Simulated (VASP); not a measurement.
The system is NbRu3.

```xyz
4
Lattice="2.7751 0.0000 0.0000 -1.3875 2.4033 0.0000 0.0000 0.0000 9.0133" Properties=species:S:1:pos:R:3 pbc="T T T"
Ru    0.0000    1.6022    2.1190
Ru    0.0000    1.6022    6.8943
Ru    0.0000    0.0000    0.0000
Nb    0.0000    0.0000    4.5066
```

The cell comes from a database or a generator and needn't be the stable form of this composition.

* Program: VASP 6.6.1
* Task: single point
* Functional: PBEsol
* Potentials or basis: VASP PAW PBE potentials, release 64 (Ru_pv, Nb_sv)
* Cutoff: 520 eV
* k mesh: 11 × 11 × 3
* Occupations: fermi-dirac, width 0.05 eV
* Spin: no spin polarisation

On this cell: pressure -12.5 GPa; largest force 0.267 eV/Å; band gap on the k mesh none (metal or under the smearing width).

The same run follows on a disturbed copy (atoms moved at random, drawn with an rms of 0.05 Å):

```
Ru Nb
1.0
     2.77506    0.00000    0.00000
    -1.38753    2.40327    0.00000
     0.00000    0.00000    9.01327
Ru Nb
3 1
Cartesian
  0.0281 1.5994 2.1558
  0.0343 1.5947 6.9064
  0.0089 0.0091 0.0442
  0.0407 0.0034 4.5013
```

What does the disturbed cell give?

The energy (extrapolated to zero smearing) moves by +5.2 meV/atom; pressure -12.6 GPa; largest force 0.426 eV/Å; band gap on the k mesh none (metal or under the smearing width).

Forces in eV/Å, atoms in the order of the input:
```
Ru  -0.077  0.055 -0.407
Ru  -0.086  0.064  0.401
Ru   0.176 -0.110 -0.372
Nb  -0.013 -0.009  0.379
```

Stress tensor (GPa, compression positive):
```
-12.59   0.12   0.05
  0.12 -12.37  -0.05
  0.05  -0.05 -12.78
```

Caveats: the PAW data sets were made with another functional, which shifts forces and pressure a little.

Timing: of two timed runs behind this (PBEsol single point; inputs of 4 atoms), the shorter took 78 s of wall time and the longer 6.6 min, on one MPI rank of AMD EPYC 9R14 (Zen 4). Launch command: `mpirun -np 1 vasp_std > vasp.out`. The hosts were shared, so the times are rough.
